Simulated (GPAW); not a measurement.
# ZnPt (P4/mmm) in GPAW: reference runs

How does ZnPt come out in PBE? The cell is run as given and disturbed.

Everything below comes from runs of GPAW 26.7.0. Logs are shortened: lines on timing, memory, paths and dates and some standing lists are left out, and cuts for length are marked. The log counts tension as positive stress, the text compression.

### 1 Starting point

The structure is tetragonal, space group P4/mmm (No. 123). Conventional cell: a = 2.864 Å, b = 2.864 Å, c = 3.510 Å, α = 90.00°, β = 90.00°, γ = 90.00°. Around Pt (site symmetry 4/mmm) lie 8 Zn at 2.68 Å and 4 Pt at 2.86 Å. Zn (site symmetry 4/mmm) has 8 Pt at 2.68 Å and 4 Zn at 2.86 Å as nearest neighbours.

### 2 Single point, PBE

Input file run.py:

```python
from ase import Atoms
from ase.dft.bandgap import bandgap
from ase.io import write
from ase.units import Bohr, GPa
from gpaw import GPAW, PW
from gpaw.elf import elf_from_dft_calculation

atoms = Atoms(['Pt', 'Zn'],
              cell=[[2.864, 0.0, 0.0],
                    [0.0, 2.864, 0.0],
                    [0.0, 0.0, 3.51]],
              scaled_positions=[[0.0, 0.0, 0.0],
                                [0.5, 0.5, 0.5]],
              pbc=True)

calc = GPAW(mode=PW(600),
            xc='PBE',
            kpts={'size': (9, 9, 8), 'gamma': True},
            occupations={'name': 'fermi-dirac', 'width': 0.05},
            nbands=25,
            convergence={'density': 1e-05, 'energy': 1e-05},
            maxiter=150,
            txt='gpaw.txt')
atoms.calc = calc
energy = atoms.get_potential_energy()
forces = atoms.get_forces()
stress = atoms.get_stress()
calc.write('gs.gpw')
write('result.traj', atoms)
print(f'Energy: {energy:.6f} eV')
print('Forces (eV/A):')
print(forces.round(4))
print('Stress (GPa):', (stress / GPa).round(3))
print('Fermi level:', round(calc.get_fermi_level(), 4), 'eV')
print(f'Gap: {bandgap(calc)[0]:.4f} eV, direct: {bandgap(calc, direct=True)[0]:.4f} eV')

# fields on the real-space grid
write('density.cube', atoms, data=calc.get_pseudo_density() * Bohr**3)
write('potential.cube', atoms, data=calc.get_electrostatic_potential())
write('elf.cube', atoms, data=elf_from_dft_calculation(calc).data)
```

Potentials or basis: GPAW PAW data sets (gpaw-data 1.2.1), pw.

On the command line:

```
OMP_NUM_THREADS=1 python run.py
```

gpaw.txt:

```text
__  _  _
 | _ |_)|_||  |
 |__||  | ||/\| - 26.7.0

Input parameters:
  mode=PW(ecut=600.0),
  convergence={'density': 1e-05, 'energy': 1e-05},
  kpts=MonkhorstPack(size=(9, 9, 8), gamma=True),
  maxiter=150,
  nbands=25,
  occupations=Occupations(name='fermi-dirac', width=0.05),
  xc=XC(name='PBE')

Diagonalizing LCAO Hamiltonian
Converting LCAO to pw mode
   .------.
  /|      |
 * |      |
 | | Zn   |
 | .------.
 |/      /
 Pt-----*

Atoms  # Å, Bohr magnetons
|   | symbol |        x |        y |        z |    initial magnetic moments |
|---|--------|----------|----------|----------|-----------------------------|
| 0 |     Pt | 0.000000 | 0.000000 | 0.000000 | ( 0.0000,  0.0000,  0.0000) |
| 1 |     Zn | 1.432000 | 1.432000 | 1.755000 | ( 0.0000,  0.0000,  0.0000) |

Unit cell  # Å
| periodic |        x |        y |        z |  lengths |    angles |
|----------|----------|----------|----------|----------|-----------|
|      yes | 2.864000 | 0.000000 | 0.000000 | 2.864000 | 90.000000 |
|      yes | 0.000000 | 2.864000 | 0.000000 | 2.864000 | 90.000000 |
|      yes | 0.000000 | 0.000000 | 3.510000 | 3.510000 | 90.000000 |

Number of symmetries: 16
Symmetry operations  # r_c * U_cc + t_c -> r_c
|    | kind |            matrix            |
|----|------|------------------------------|
|  0 |  E   |  1, 0, 0,  0, 1, 0,  0, 0, 1 |
|  1 |  σ   |  1, 0, 0,  0, 1, 0,  0, 0,-1 |
|  2 |  σ   |  1, 0, 0,  0,-1, 0,  0, 0, 1 |
|  3 |  C2  |  1, 0, 0,  0,-1, 0,  0, 0,-1 |
|  4 |  σ   |  0, 1, 0,  1, 0, 0,  0, 0, 1 |
|  5 |  C2  |  0, 1, 0,  1, 0, 0,  0, 0,-1 |
|  6 |  C4  |  0, 1, 0, -1, 0, 0,  0, 0, 1 |
|  7 |  S4  |  0, 1, 0, -1, 0, 0,  0, 0,-1 |
|  8 |  C4  |  0,-1, 0,  1, 0, 0,  0, 0, 1 |
|  9 |  S4  |  0,-1, 0,  1, 0, 0,  0, 0,-1 |
| 10 |  σ   |  0,-1, 0, -1, 0, 0,  0, 0, 1 |
| 11 |  C2  |  0,-1, 0, -1, 0, 0,  0, 0,-1 |
| 12 |  σ   | -1, 0, 0,  0, 1, 0,  0, 0, 1 |
| 13 |  C2  | -1, 0, 0,  0, 1, 0,  0, 0,-1 |
| 14 |  C2  | -1, 0, 0,  0,-1, 0,  0, 0, 1 |
| 15 |  i   | -1, 0, 0,  0,-1, 0,  0, 0,-1 |

BZ-sampling:
  Number of BZ points: 648
  Number of IBZ points: 75

  Monkhorst-Pack size: [9, 9, 8]
  Monkhorst-Pack shift: [0.0, 0.0, 0.0625]

K-points  # in reciprocal-cell coordinates
|     |                                coordinates |     weight |
|-----|--------------------------------------------|------------|
|   0 | (  0.00000000,   0.00000000,   0.00000000) | 0.00154321 |
|   1 | (  0.00000000,   0.00000000,   0.12500000) | 0.00308642 |
|   2 | (  0.00000000,   0.00000000,   0.25000000) | 0.00308642 |
|   3 | (  0.00000000,   0.00000000,   0.37500000) | 0.00308642 |
|   4 | (  0.00000000,   0.00000000,   0.50000000) | 0.00154321 |
|   5 | (  0.11111111,   0.00000000,   0.00000000) | 0.00617284 |
|   6 | (  0.11111111,   0.00000000,   0.12500000) | 0.01234568 |
|   7 | (  0.11111111,   0.00000000,   0.25000000) | 0.01234568 |
|   8 | (  0.11111111,   0.00000000,   0.37500000) | 0.01234568 |
|   9 | (  0.11111111,   0.00000000,   0.50000000) | 0.00617284 |
| ... |                                            |            |
|  74 | (  0.44444444,   0.44444444,   0.50000000) | 0.00617284 |

Plane wave coefficients: 976
Cutoff: 600.0 eV

Spin-components: 1 (collinear spins)
Bands:           25
Projectors:      12
Spin-degeneracy: 2
Datatype:        complex128

Density:
  Valence electrons: 28.0
  Components: 1
  Grid points: [18 18 20]
  Charge: 0.0  # |e|

Potential:
  Grid points: [18 18 20]

species:
  Pt:
    name:    Platinum
    Z:       78.0
    valence: 16
    core:    62
    charge:  0.0  # [|e|]
    compensation charges:
      type: gauss
      rc: 0.41  # [Å]
      lmax: 2
    cutoffs:
      filter: 2.26  # [Å]
      core: 2.26  # [Å]
    projectors
    | kind |    occ | energy [eV] | rcut [Å] |
    |------|--------|-------------|----------|
    |   6s |  1.000 |      -5.628 |    1.307 |
    |   5p |  6.000 |     -56.051 |    1.371 |
    |   6p |  0.000 |      -0.845 |    1.371 |
    |   5d |  9.000 |      -6.153 |    1.307 |
    |    s |        |      21.583 |    1.307 |
    |    d |        |      21.058 |    1.307 |

    Using partial waves for Pt as LCAO basis

  Zn:
    name:    Zinc
    Z:       30.0
    valence: 12
    core:    18
    charge:  0.0  # [|e|]
    compensation charges:
      type: gauss
      rc: 0.37  # [Å]
      lmax: 2
    cutoffs:
      filter: 2.14  # [Å]
      core: 2.28  # [Å]
    projectors
    | kind |    occ | energy [eV] | rcut [Å] |
    |------|--------|-------------|----------|
    |   4s |  2.000 |      -5.977 |    1.286 |
    |   4p |  0.000 |      -1.117 |    1.270 |
    |   3d | 10.000 |     -10.142 |    1.180 |
    |    s |        |      21.234 |    1.286 |
    |    p |        |      26.095 |    1.270 |
    |    d |        |      17.070 |    1.180 |

    Using partial waves for Zn as LCAO basis

Reference energy: -549236.689420  # eV

eigensolver:
  PPCG
  Converge bands: occupied
  niter=2

density mixing:
  MSR1-Mixer
  Pratt-step length: 0.05
  Maximum mixing coefficient: 0.75
  Old densities: 10
  SVD Regularization: 0.005
  Good broyden scale: 1.0
  Trust region scale: 1.0
  Backstep threshold: 4.0
  History deletion threshold: 6.0
  Fourier metric: weight=20.0, sigma=0.015

occupation numbers:
  Fermi-Dirac:
    width: 0.0500  # eV

poisson solver:
  ecut: 4800.0  # eV

xc functional:
  name: PBE with 2 nearest neighbor stencil

convergence criteria:
- Maximum integral of absolute [dens]ity change: 1e-05 electrons / valence electron
- Maximum [total energy] change in last 3 cyles: 1e-05 eV / valence electron
- Maximum integral of absolute [eigenst]ate change: 4e-08 eV^2 / valence electron
maximum number of iterations: 150

SCF iterations
|iter     | |      energy | eigst |  dens |
|---------|-|-------------|-------|-------|
|iter:   1| |   -9.119248 | +0.24 |       |
|iter:   2| |   -9.030419 | -2.69 | -1.30 |
|iter:   3| |   -8.749877 | -1.92 | -1.35 |
|iter:   4| |   -8.746926 | -3.14 | -1.95 |
|iter:   5| |   -8.747688 | -3.44 | -2.39 |
|iter:   6| |   -8.747744 | -4.53 | -2.81 |
|iter:   7| |   -8.747911c| -4.72 | -3.22 |
|iter:   8| |   -8.747918c| -6.18 | -3.98 |
|iter:   9| |   -8.747919c| -6.92 | -4.42 |
|iter:  10| |   -8.747919c| -8.53c| -4.99 |
|iter:  11| |   -8.747919c| -7.49c| -5.39c|

Converged in 11 steps
Energy contributions relative to reference atoms: (reference = -549236.689420)

Energy contributions:
  Kinetic:          -3.843854
  Coulomb:           4.015758
  Zero:             -0.562008
  External:          0.000000
  Xc:               -8.356038
  Entropy:          -0.003553
  Spinorbit:         0.000000
  ----------------------------
  Free energy:      -8.749695
  Extrapolated:     -8.747919

dipole moment: (-9.751184, -9.751184, -11.950648)  # |e|*Ang

Fermi level: 9.751
Eigenvalues  # (at kpt = [0.000, 0.000, 0.000])
| band index |      eig [eV] | occ [0-2] |
|------------|---------------|-----------|
|          0 |       -42.833 |     2.000 |
|        ... |               |           |
|          6 |         2.827 |     2.000 |
|          7 |         2.827 |     2.000 |
|          8 |         3.048 |     2.000 |
|          9 |         5.187 |     2.000 |
|         10 |         5.765 |     2.000 |
|         11 |         8.213 |     2.000 |
[... 8 lines left out ...]
|         20 |        27.378 |     0.000 |
|         21 |        30.274 |     0.000 |
|        ... |               |           |
|         24 |        36.096 |     0.000 |

No gap
No difference between direct/indirect transitions

Forces  # eV/Ang
|        x |       y |       z |
|----------|---------|---------|
|  0.00000 | 0.00000 | 0.00000 |  # Pt   0
| -0.00000 | 0.00000 | 0.00000 |  # Zn   1

Stress tensor  # eV/Ang^3
|         x |         y |         z |
|-----------|-----------|-----------|
| -0.016767 |  0.000000 |  0.000000 |
|  0.000000 | -0.016767 |  0.000000 |
|  0.000000 |  0.000000 | -0.009819 |

# Writing to gs.gpw (mode='')
```

It took 40 s on 1 thread of Arm Neoverse V1, shared host; peak memory 0.17 GiB.

What came out:

- Free energy: -8.7497 eV
- Pressure: 2.3 GPa
- Band gap on the k mesh: none (metal or under the smearing width)

Stress tensor (GPa, compression positive):
```
2.69 0.00 0.00
0.00 2.69 0.00
0.00 0.00 1.57
```

The run has no spin-orbit coupling, so splittings on Pt are missing.

### 3 Single point, PBE (atoms moved at random, drawn with an rms of 0.05 Å)

Input file run.py:

```python
from ase.dft.bandgap import bandgap
from ase.io import read, write
from ase.units import GPa
from gpaw import GPAW, PW

atoms = read('ZnPt.xyz')

calc = GPAW(mode=PW(600),
            xc='PBE',
            kpts={'size': (9, 9, 8), 'gamma': True},
            occupations={'name': 'fermi-dirac', 'width': 0.05},
            nbands=25,
            convergence={'density': 1e-05, 'energy': 1e-05},
            maxiter=150,
            txt='gpaw.txt')
atoms.calc = calc
energy = atoms.get_potential_energy()
forces = atoms.get_forces()
stress = atoms.get_stress()
calc.write('gs.gpw')
write('result.traj', atoms)
print(f'Energy: {energy:.6f} eV')
print('Forces (eV/A):')
print(forces.round(4))
print('Stress (GPa):', (stress / GPa).round(3))
print('Fermi level:', round(calc.get_fermi_level(), 4), 'eV')
print(f'Gap: {bandgap(calc)[0]:.4f} eV, direct: {bandgap(calc, direct=True)[0]:.4f} eV')
```

Input file ZnPt.xyz:

```xyz
2
Lattice="2.8640000000 0.0000000000 0.0000000000 0.0000000000 2.8640000000 0.0000000000 0.0000000000 0.0000000000 3.5100000000" Properties=species:S:1:pos:R:3 pbc="T T T"
Pt    -0.0476655520      0.0214800000     -0.0222077700
Zn     1.3796403520      1.3924338400      1.7483099400
```

Potentials or basis: GPAW PAW data sets (gpaw-data 1.2.1), pw.

On the command line:

```
OMP_NUM_THREADS=1 python run.py
```

gpaw.txt:

```text
__  _  _
 | _ |_)|_||  |
 |__||  | ||/\| - 26.7.0

Input parameters:
  mode=PW(ecut=600.0),
  convergence={'density': 1e-05, 'energy': 1e-05},
  kpts=MonkhorstPack(size=(9, 9, 8), gamma=True),
  maxiter=150,
  nbands=25,
  occupations=Occupations(name='fermi-dirac', width=0.05),
  xc=XC(name='PBE')

Diagonalizing LCAO Hamiltonian
Converting LCAO to pw mode
   .------.
  /|      |
 * |    Pt|
 | | Zn   |
 | .------.
 |/      /
 *------*

Atoms  # Å, Bohr magnetons
|   | symbol |         x |        y |         z |    initial magnetic moments |
|---|--------|-----------|----------|-----------|-----------------------------|
| 0 |     Pt | -0.047666 | 0.021480 | -0.022208 | ( 0.0000,  0.0000,  0.0000) |
| 1 |     Zn |  1.379640 | 1.392434 |  1.748310 | ( 0.0000,  0.0000,  0.0000) |

Unit cell  # Å
| periodic |        x |        y |        z |  lengths |    angles |
|----------|----------|----------|----------|----------|-----------|
|      yes | 2.864000 | 0.000000 | 0.000000 | 2.864000 | 90.000000 |
|      yes | 0.000000 | 2.864000 | 0.000000 | 2.864000 | 90.000000 |
|      yes | 0.000000 | 0.000000 | 3.510000 | 3.510000 | 90.000000 |

Number of symmetries: 1
Symmetry operations  # r_c * U_cc + t_c -> r_c
|   | kind |            matrix            |
|---|------|------------------------------|
| 0 |  E   |  1, 0, 0,  0, 1, 0,  0, 0, 1 |

BZ-sampling:
  Number of BZ points: 648
  Number of IBZ points: 325

  Monkhorst-Pack size: [9, 9, 8]
  Monkhorst-Pack shift: [0.0, 0.0, 0.0625]

K-points  # in reciprocal-cell coordinates
|     |                                coordinates |     weight |
|-----|--------------------------------------------|------------|
|   0 | (  0.00000000,   0.00000000,   0.00000000) | 0.00154321 |
|   1 | (  0.00000000,   0.00000000,   0.12500000) | 0.00308642 |
|   2 | (  0.00000000,   0.00000000,   0.25000000) | 0.00308642 |
|   3 | (  0.00000000,   0.00000000,   0.37500000) | 0.00308642 |
|   4 | (  0.00000000,   0.00000000,   0.50000000) | 0.00154321 |
|   5 | (  0.00000000,   0.11111111,  -0.37500000) | 0.00308642 |
|   6 | (  0.00000000,   0.11111111,  -0.25000000) | 0.00308642 |
|   7 | (  0.00000000,   0.11111111,  -0.12500000) | 0.00308642 |
|   8 | (  0.00000000,   0.11111111,   0.00000000) | 0.00308642 |
|   9 | (  0.00000000,   0.11111111,   0.12500000) | 0.00308642 |
| ... |                                            |            |
| 324 | (  0.44444444,   0.44444444,   0.50000000) | 0.00308642 |

Plane wave coefficients: 976
Cutoff: 600.0 eV

Spin-components: 1 (collinear spins)
Bands:           25
Projectors:      12
Spin-degeneracy: 2
Datatype:        complex128

Density:
  Valence electrons: 28.0
  Components: 1
  Grid points: [18 18 20]
  Charge: 0.0  # |e|

Potential:
  Grid points: [18 18 20]

species:
  Pt:
    name:    Platinum
    Z:       78.0
    valence: 16
    core:    62
    charge:  0.0  # [|e|]
    compensation charges:
      type: gauss
      rc: 0.41  # [Å]
      lmax: 2
    cutoffs:
      filter: 2.26  # [Å]
      core: 2.26  # [Å]
    projectors
    | kind |    occ | energy [eV] | rcut [Å] |
    |------|--------|-------------|----------|
    |   6s |  1.000 |      -5.628 |    1.307 |
    |   5p |  6.000 |     -56.051 |    1.371 |
    |   6p |  0.000 |      -0.845 |    1.371 |
    |   5d |  9.000 |      -6.153 |    1.307 |
    |    s |        |      21.583 |    1.307 |
    |    d |        |      21.058 |    1.307 |

    Using partial waves for Pt as LCAO basis

  Zn:
    name:    Zinc
    Z:       30.0
    valence: 12
    core:    18
    charge:  0.0  # [|e|]
    compensation charges:
      type: gauss
      rc: 0.37  # [Å]
      lmax: 2
    cutoffs:
      filter: 2.14  # [Å]
      core: 2.28  # [Å]
    projectors
    | kind |    occ | energy [eV] | rcut [Å] |
    |------|--------|-------------|----------|
    |   4s |  2.000 |      -5.977 |    1.286 |
    |   4p |  0.000 |      -1.117 |    1.270 |
    |   3d | 10.000 |     -10.142 |    1.180 |
    |    s |        |      21.234 |    1.286 |
    |    p |        |      26.095 |    1.270 |
    |    d |        |      17.070 |    1.180 |

    Using partial waves for Zn as LCAO basis

Reference energy: -549236.689420  # eV

eigensolver:
  PPCG
  Converge bands: occupied
  niter=2

density mixing:
  MSR1-Mixer
  Pratt-step length: 0.05
  Maximum mixing coefficient: 0.75
  Old densities: 10
  SVD Regularization: 0.005
  Good broyden scale: 1.0
  Trust region scale: 1.0
  Backstep threshold: 4.0
  History deletion threshold: 6.0
  Fourier metric: weight=20.0, sigma=0.015

occupation numbers:
  Fermi-Dirac:
    width: 0.0500  # eV

poisson solver:
  ecut: 4800.0  # eV

xc functional:
  name: PBE with 2 nearest neighbor stencil

convergence criteria:
- Maximum integral of absolute [dens]ity change: 1e-05 electrons / valence electron
- Maximum [total energy] change in last 3 cyles: 1e-05 eV / valence electron
- Maximum integral of absolute [eigenst]ate change: 4e-08 eV^2 / valence electron
maximum number of iterations: 150

SCF iterations
|iter     | |      energy | eigst |  dens |
|---------|-|-------------|-------|-------|
|iter:   1| |   -9.110386 | +0.24 |       |
|iter:   2| |   -9.021671 | -2.69 | -1.30 |
|iter:   3| |   -8.741077 | -1.92 | -1.35 |
|iter:   4| |   -8.738117 | -3.14 | -1.95 |
|iter:   5| |   -8.738872 | -3.44 | -2.39 |
|iter:   6| |   -8.738929 | -4.52 | -2.81 |
|iter:   7| |   -8.739096c| -4.72 | -3.22 |
|iter:   8| |   -8.739103c| -6.17 | -3.98 |
|iter:   9| |   -8.739104c| -6.92 | -4.42 |
|iter:  10| |   -8.739104c| -8.52c| -4.99 |
|iter:  11| |   -8.739104c| -7.49c| -5.40c|

Converged in 11 steps
Energy contributions relative to reference atoms: (reference = -549236.689420)

Energy contributions:
  Kinetic:          -3.682465
  Coulomb:           3.880839
  Zero:             -0.562423
  External:          0.000000
  Xc:               -8.373277
  Entropy:          -0.003555
  Spinorbit:         0.000000
  ----------------------------
  Free energy:      -8.740882
  Extrapolated:     -8.739104

dipole moment: (9.202026, -9.587030, 11.675177)  # |e|*Ang

Fermi level: 9.751
Eigenvalues  # (at kpt = [0.000, 0.000, 0.000])
| band index |      eig [eV] | occ [0-2] |
|------------|---------------|-----------|
|          0 |       -42.835 |     2.000 |
|        ... |               |           |
|          6 |         2.823 |     2.000 |
|          7 |         2.828 |     2.000 |
|          8 |         3.047 |     2.000 |
|          9 |         5.182 |     2.000 |
|         10 |         5.761 |     2.000 |
|         11 |         8.206 |     2.000 |
[... 8 lines left out ...]
|         20 |        27.387 |     0.000 |
|         21 |        30.278 |     0.000 |
|        ... |               |           |
|         24 |        36.080 |     0.000 |

No gap
No difference between direct/indirect transitions

Forces  # eV/Ang
|        x |        y |        z |
|----------|----------|----------|
| -0.02027 | -0.25942 |  0.11066 |  # Pt   0
|  0.02024 |  0.25937 | -0.11068 |  # Zn   1

Stress tensor  # eV/Ang^3
|         x |         y |         z |
|-----------|-----------|-----------|
| -0.018298 | -0.000149 |  0.000070 |
| -0.000149 | -0.017314 |  0.000894 |
|  0.000070 |  0.000894 | -0.012090 |

# Writing to gs.gpw (mode='')
```

Wall time 2.6 min (1 thread of Arm Neoverse V1, shared host); peak memory 0.33 GiB.

Results:

```
Free energy            : -8.7409 eV
Pressure               : 2.5 GPa
Largest force          : 0.283 eV/Å
Band gap on the k mesh : none (metal or under the smearing width)
```

Forces in eV/Å, atoms in the order of the input:
```
Pt  -0.020 -0.259  0.111
Zn   0.020  0.259 -0.111
```

Levels at points of the mesh, in eV from the Fermi level:
| k point | band 12 | band 13 | band 14 | band 15 | band 16 | band 17 |
| --- | --- | --- | --- | --- | --- | --- |
| (0.00, 0.00, 0.00) | -1.54 | -1.54 | -0.98 | 2.46 | 8.40 | 8.41 |
| (0.00, 0.00, 0.50) | -2.42 | -2.41 | -1.93 | -1.04 | 12.30 | 13.53 |

Spin-orbit coupling is left out, which matters for the levels of Pt.
